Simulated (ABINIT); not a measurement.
Here is an ABINIT 10.8.3 (patched build) calculation.

File run.abi:

```
# Pseudopotentials
pp_dirpath "./"
pseudos "Zr.GGA_PBE-JTH.xml, S.GGA_PBE-JTH.xml"

# Structure
acell 9.7859170174 6.9005705173 17.3814898247
rprim
     1.0000000000     0.0000000000     0.0000000000
     0.0000000000     1.0000000000     0.0000000000
    -0.1291837451     0.0000000000     0.9916206734
ntypat 2
znucl 40 16
natom 8
typat 1 1 2 2 2 2 2 2
xred
     0.7156560000     0.2503650000     0.3464350000
     0.2842330000     0.7407000000     0.6471290000
     0.4722640000     0.7454980000     0.1770740000
     0.5247120000     0.2541160000     0.8214050000
     0.7553400000     0.7453700000     0.5490380000
     0.2310590000     0.2471420000     0.4416860000
     0.1258010000     0.2512420000     0.8191420000
     0.8805730000     0.7393620000     0.1757500000
chkprim 0
chksymtnons 0
tolsym 1.0e-6

# Plane-wave basis
ecut 20.0
pawecutdg 40.0
pawxcdev 0

# k points
kptopt 1
ngkpt 5 7 3
nshiftk 1
shiftk 0.0 0.0 0.0

# Exchange and correlation
ixc 11

# Bands and occupations
nband 36
occopt 3
tsmear 0.05 eV

# SCF cycle
nstep 100
tolvrs 1.0e-9

# Output
iomode 3
prtwf 0
prteig 0
prtebands 0
enunit 1
prtvol 2
prtden 1
prtvha 1
prtvclmb 1
prtpot 1
```

Potentials or basis: JTH PAW PBE v2.0.

Command:

```sh
$ abinit run.abi > log 2>&1
```

Q: What does it give for the band gap on the k mesh?

A: 1.18 eV, indirect (least direct gap 1.22 eV).

Q: What does it give for the pressure?

A: 0.5 GPa.

Q: Estimate the largest force.

A: 0.517 eV/Å.

Stress tensor (GPa, compression positive):
```
-0.02  0.06 -0.05
 0.06  0.30 -0.57
-0.05 -0.57  1.18
```

Caveat: an odd mesh through Γ misses points on the zone boundary, where band edges often lie.

The PBE single point behind this (8 atoms in its input) took 8.2 min on one thread of Arm Neoverse V1. The host was shared with other jobs.
